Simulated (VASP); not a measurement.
# CdO under changes of volume

One of the cells (16.797 Å³/atom); the others are scaled copies at fixed shape and fractional positions:

```
CELL_PARAMETERS angstrom
3.66803 0.00000 0.00000
-1.83401 3.17660 0.00000
0.00000 0.00000 5.76643
ATOMIC_POSITIONS crystal
Cd 0.33333 0.66667 0.99866
Cd 0.66667 0.33333 0.49866
O 0.33333 0.66667 0.38624
O 0.66667 0.33333 0.88624
```

Measurements of this composition are mostly on another form, of space group No. 225.

* Program: VASP 6.6.1
* Functional: PBE
* Potentials or basis: VASP PAW PBE potentials, release 64 (Cd, O)
* Cutoff: 520 eV
* k mesh: 8 × 8 × 5
* Occupations: fermi-dirac, width 0.05 eV
* Spin: no spin polarisation

```csv
volume (Å³/atom),energy over the lowest point (meV/atom),pressure (GPa),largest force (eV/Å)
15.480,54.10,11.6,0.038
15.809,?,?,?
16.139,17.75,6.1,0.019
16.797,1.69,1.7,0.002
17.127,0.00,-0.2,0.005
17.456,1.94,-1.9,0.013
```

What does the run at 15.809 Å³/atom give?

Energy over the lowest point 33.10 meV/atom; pressure 8.7 GPa; largest force 0.028 eV/Å.

Worked out: A Birch-Murnaghan fit of order 3 (a polynomial in V^(-2/3)) to the other rows has its minimum at 17.11 Å³/atom with B0 = V·E''(V) = 93 GPa and B' = 4.6 at fixed shape and positions, which overstates the stiffness. It gives 33.13 meV/atom at 15.809 Å³/atom, against the run's 33.10, and -dE/dV = 8.8 GPa, against 8.7.

Energies are extrapolated to zero smearing.

Run times: 6 timed runs behind this (PBE equation of state; inputs of 4 atoms) took 34 to 39 s of wall time each (median 38 s), on one MPI rank of Intel Xeon Platinum 8488C (Sapphire Rapids). Launch command: `mpirun -np 1 vasp_std > vasp.out`. The hosts were shared, so the times are rough.
